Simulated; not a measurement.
## Debugging a calculation of NbP2

Intended: NbP2, r2SCAN, plane waves and PAW. The input:

```yaml
crystal:
  lattice:
    - [4.4440017392, -1.6518649596, 0.0]
    - [4.4440017392, 1.6518649596, 0.0]
    - [-3.6822424675, 0.0, 6.6228937678]
  atoms:
    - { symbol: Nb, position: [0.84014981, 0.84014981, 0.79883344] }
    - { symbol: Nb, position: [0.15985019, 0.15985019, 0.20116656] }
    - { symbol: P, position: [0.59729157, 0.59729157, 0.90151873] }
    - { symbol: P, position: [0.40270843, 0.40270843, 0.09848127] }
    - { symbol: P, position: [0.13267672, 0.13267672, 0.52639047] }
    - { symbol: P, position: [0.86732328, 0.86732328, 0.47360953] }
basis:
  ecutwfc: 500
kpoints:
  mp_grid: { grid: [12, 12, 6] }
hamiltonian:
  xc: r2scan
scf:
  occupations: { method: gaussian, width: 0.1 }
output:
  forces: true
  stress: true
  eigenvalues: true
magnetization:
  spin_orbit: true
```

Command:

```bash
dft run input.yaml --threads 1 --pin off --max-ram 2560MiB --backend cpu --events-out ev --progress --plain --runs-dir out
```

The program printed:

```text
Error: inconsistent input (magnetization.spin_orbit, magnetization.noncollinear): true requires noncollinear: true — spin–orbit coupling acts on 2-spinor wavefunctions; set both flags
```

Question: Name the fault and the cure.

Answer: The fault is spin-orbit coupling without non-collinear spin. The coupling acts on two-component spinors. The cure is the spin-orbit key removed, as no coupling was intended (to keep it, non-collinear spin must be switched on).

The change to the input:

```diff
-magnetization:
-  spin_orbit: true
```

The mended run converges, with a pressure of -1.17 GPa, a largest force of 0.102 eV/Å, no gap.

The mended run took 2.8 min on 1 thread of Intel(R) Xeon(R) Processor @ 2.50GHz (Skylake/Cascade Lake), on a shared host, peak memory 1.1 GiB.